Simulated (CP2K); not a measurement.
Runs of CP2K 2026.2 on CuO (Tenorite). Symmetry: C2/c, No. 15, monoclinic system. The conventional cell has a = 4.684 Å, b = 3.423 Å, c = 5.129 Å, α = 90.00°, β = 99.54°, γ = 90.00°. Cu (site symmetry -1) is surrounded by 4 O at 1.95 to 1.96 Å. Around O (site symmetry 2) lie 4 Cu at 1.95 to 1.96 Å. 

```csv
task,level,potentials or basis,smearing,EPS_DEFAULT,NGRIDS,points a segment of the path (NPOINTS),bands added on the path,MPI ranks,gap on the mesh (eV),pressure (GPa),largest force (eV/Å)
band structure,r2SCAN,"POTENTIAL_UZH Cu GTH-SCAN-q11, O GTH-SCAN-q6; TZVP-MOLOPT-SCAN-GTH basis",fermi-dirac 0.0259 eV,1.0E-10,5,10,4,4,none,1.0,0.30
band structure,PBEsol,"POTENTIAL_UZH Cu GTH-PBE-q11, O GTH-PBE-q6; TZVP-MOLOPT-PBE-GTH basis",fermi-dirac 0.01 eV,1.0E-10,4,6,6,-,none,(c),0.35
band structure,TB-mBJ,"POTENTIAL_UZH Cu GTH-PBE-q11, O GTH-PBE-q6; TZVP-MOLOPT-PBE-GTH basis",fermi-dirac 0.1 eV,1.0E-10,5,6,2,-,none,-,-
band structure,LDA,"GTH_POTENTIALS Cu GTH-PADE-q11, O GTH-PADE-q6; TZVP-MOLOPT-PBE-GTH basis",fermi-dirac 0.05 eV,1.0E-9,5,10,6,4,none,-6.1,0.36
single point,PBEsol,"POTENTIAL_UZH Cu GTH-PBE-q11, O GTH-PBE-q6; TZVP-MOLOPT-PBE-GTH basis",fermi-dirac 0.05 eV,1.0E-10,4,-,-,4,none,(b),0.36
band structure,PBE,"POTENTIAL_UZH Cu GTH-PBE-q11, O GTH-PBE-q6; TZVP-MOLOPT-PBE-GTH basis",fermi-dirac 0.05 eV,1.0E-10,4,10,6,-,none,8.9,0.25
band structure,PBEsol,"POTENTIAL_UZH Cu GTH-PBE-q11, O GTH-PBE-q6; TZVP-MOLOPT-PBE-GTH basis",fermi-dirac 0.1 eV,1.0E-9,4,8,4,4,none,(a),0.35
```

Alike in all rows: no spin polarisation; cell as given; k mesh 10 × 10 × 5.

Problem. Fill in the values left out.

Solution. (a) 1.3; (b) 1.2; (c) 1.1.

Caveats: the basis of atomic orbitals isn't converged, which shifts pressures, moduli and gaps; the run has no spin polarisation; semilocal functionals often make such compounds metallic where correlation or magnetic order opens a gap, which also shifts bond lengths; the potentials were made for another functional, which shifts forces and pressure (some runs); this is a model potential without an energy functional, so only levels have meaning (some runs).

A k mesh can miss the band edges.

A gap of «none» marks a metal or a gap under the smearing width.

Not every run made on this cell is shown here.

Wall time of the runs with 4 atoms in the input: LDA band structure, 51 s on 4 MPI ranks; PBEsol single point, 85 s on 4 MPI ranks; PBEsol band structure (2 runs), 63 s to 3 min each on 2 to 4 threads or MPI ranks; r2SCAN band structure, 2.2 min on 4 MPI ranks; PBE band structure, 3.1 min on 2 threads; TB-mBJ band structure, 14 min on 2 threads. They ran on Arm Neoverse V1 or Intel Xeon 6975P-C (Granite Rapids). Launch command of the longest: `OMP_NUM_THREADS=2 cp2k.psmp -i cuo_bands.inp -o cuo_bands.out`. This isn't a like-for-like benchmark. The hosts were shared with other jobs, which can slow a run.
